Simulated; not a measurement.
## Ga2AsP (R3m), axial (c/a) deformation path

Level of theory: DFT LDA, scalar-relativistic, plane waves, PAW. The runs took a 420 eV cutoff, a Γ-centred 6×6×6 mesh and Gaussian smearing (0.05 eV). The mesh is coarse. No spin polarisation. Energies are free energies at this smearing, counted from the undisturbed cell; pressure is positive in compression.

The undisturbed cell (as given, not relaxed at this level; it stands at -2.5 GPa, and it needn't be the usual structure):

```
Ga P As
1.0
     1.96511    1.13456    6.41726
    -1.96511    1.13456    6.41726
     0.00000   -2.26911    6.41726
Ga P As
2 1 1
Direct
  0.99756 0.99756 0.99756
  0.50249 0.50249 0.50249
  0.62502 0.62502 0.62502
  0.12493 0.12493 0.12493
```

At fixed volume and fractional coordinates, lengths along (0.000, 0.000, 1.000) are scaled against those across it; ρ is that ratio over its starting value.

```csv
ρ,ΔE (meV/atom),pressure (GPa),gap on the mesh (eV)
0.800,428.5,4.9,0.00
0.850,214.8,1.2,0.08
0.920,52.2,-1.6,0.47
0.960,11.8,?,?
1.000,0.0,-2.5,0.80
1.050,16.4,-2.2,0.67
1.100,59.5,-1.5,0.38
1.200,200.0,1.2,0.00
1.300,375.8,?,0.00
```

Where the gap reads zero the k-mesh, chosen for the insulator, is on the coarse side.

**Question.** Give the withheld values.

**Answer.** pressure (GPa) at ρ = 0.960: -2.3; gap on the mesh (eV) at ρ = 0.960: 0.71; pressure (GPa) at ρ = 1.300: 4.4.

Cost: 9 runs of about 2.1 core-minutes in all, on Intel Xeon Processor @ 2.50GHz (Skylake/Cascade Lake) (shared hosts).